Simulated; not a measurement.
The system is HfN.

```
Hf N
1.0
     3.13391    0.00000    0.00000
    -1.56695    2.71404    0.00000
     0.00000    0.00000    5.41677
Hf N
2 2
Direct
  0.33333 0.66667 0.25000
  0.66667 0.33333 0.75000
  0.00000 0.00000 0.50000
  0.00000 0.00000 0.00000
```

The cell comes from a database or a generator and needn't be the stable form of this composition.

Base run:

```yaml
Program: an electronic-structure code
Functional: PBEsol
Potentials_or_basis: all-electron LAPW, inner shells corrected to Dirac's equation
Cutoff: 315 eV
Density_cutoff: 1261 eV
Basis_error_allowed: 0.002 eV/atom
k_mesh: 10 × 10 × 5
Occupations: fermi-dirac, width 0.05 eV
Spin: no spin polarisation
```

Its results: pressure -2.4 GPa.

**Question.** After a change of settings the same cell gave: pressure 10.0 GPa. Which change was it?
A. functional from PBEsol to LDA; potentials or basis from all-electron LAPW, inner shells corrected to Dirac's equation to all-electron LAPW, scalar-relativistic
B. functional from PBEsol to r2SCAN; potentials or basis from all-electron LAPW, inner shells corrected to Dirac's equation to all-electron LAPW, scalar-relativistic
C. potentials or basis from all-electron LAPW, inner shells corrected to Dirac's equation to all-electron LAPW, scalar-relativistic; basis error allowed from 0.002 eV/atom to 0.001 eV/atom
D. potentials or basis from all-electron LAPW, inner shells corrected to Dirac's equation to all-electron LAPW, non-relativistic

**Answer.** D.

Caveats: relativity is left out, which matters for the heavier elements (some runs).

Not every run made on this cell is shown here.

Wall times with 4 atoms in the input: PBEsol single point, 20 s; LDA band structure, 27 s; r2SCAN band structure, 32 s; PBEsol band structure (5 runs), 19 to 36 s each. They ran on 2 threads of Arm Neoverse V1 or Arm Neoverse V2. Launch command: `dft run input.yaml --threads 2 --pin off --max-ram 8192MiB --backend cpu --events-out ev --progress --plain --runs-dir out`. Each time covers all that its run computed. The hosts were shared, and the program was a development build.
